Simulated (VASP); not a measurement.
Wanted: the native input for a VASP 6.6.1 run.

| Quantity | Value |
| --- | --- |
| Task | single point |
| Functional | PBE |
| Potentials or basis | VASP PAW PBE potentials, release 64 (Cl, Na_pv) |
| Cutoff | 520 eV |
| k mesh | 5 × 5 × 5 |
| Occupations | fermi-dirac, width 0.05 eV |
| Spin | no spin polarisation |
| Further INCAR settings | ALGO = Normal; EDIFF = 1e-07; NBANDS = 38 |

The structure of NaCl7 lies in POSCAR:

```
NaCl7
1.0
    5.9449411700      0.0000000000      0.0000000000
    0.0000000000      5.9449411700      0.0000000000
    0.0000000000      0.0000000000      5.9449411700
Cl Na
7 1
Direct
    0.8249100000      0.4909800000      0.0043770000
    0.1785460000      0.4929770000      0.0054190000
    0.4996840000      0.0025450000      0.8266580000
    0.4993940000      0.0011130000      0.1637840000
    0.0014350000      0.8390780000      0.5028550000
    0.0002600000      0.1720270000      0.5007130000
    0.4947210000      0.5017500000      0.5019920000
    0.0080210000     -0.0028120000     -0.0027570000
```

The cell comes from a database or a generator and needn't be the stable form of this composition.

The cell isn't the ideal one: atoms moved at random, drawn with an rms of 0.05 Å.

The input as run:

INCAR

```
PREC     = Accurate       # precision mode
ENCUT    = 520            # plane-wave cutoff, eV
EDIFF    = 1E-7           # SCF threshold, eV
ISMEAR   = -1             # smearing method
SIGMA    = 0.05           # smearing width, eV
LREAL    = False          # projectors in reciprocal space
LASPH    = True           # aspherical terms in the spheres
NELM     = 60             # most SCF steps
ALGO     = Normal         # electronic algorithm
ISIF     = 2              # what is computed and relaxed
LWAVE    = False          # write WAVECAR
LCHARG   = True           # write CHGCAR
GGA      = PE             # functional
LELF     = True           # ELF
LVHAR    = True         
NBANDS   = 38             # bands
```

KPOINTS

```
Automatic mesh
0
Gamma
  5 5 5
```

Potentials or basis: VASP PAW PBE potentials, release 64 (Cl, Na_pv).

The run is started by

```console
$ cat potpaw_PBE.64/Cl/POTCAR potpaw_PBE.64/Na_pv/POTCAR > POTCAR
$ mpirun -np 1 vasp_std > vasp.out
```

It gave:

```json
{"Pressure": "1.7 GPa", "Largest force": "1.027 eV/Å", "Band gap on the k mesh": "0.22 eV, indirect (least direct gap 0.35 eV)"}
```

Caveat: an odd mesh through Γ misses points on the zone boundary, where band edges often lie.

Run time: 9 min on 1 thread of Intel(R) Xeon(R) Platinum 8488C (Sapphire Rapids), with other jobs on the host, peak memory 0.52 GiB.
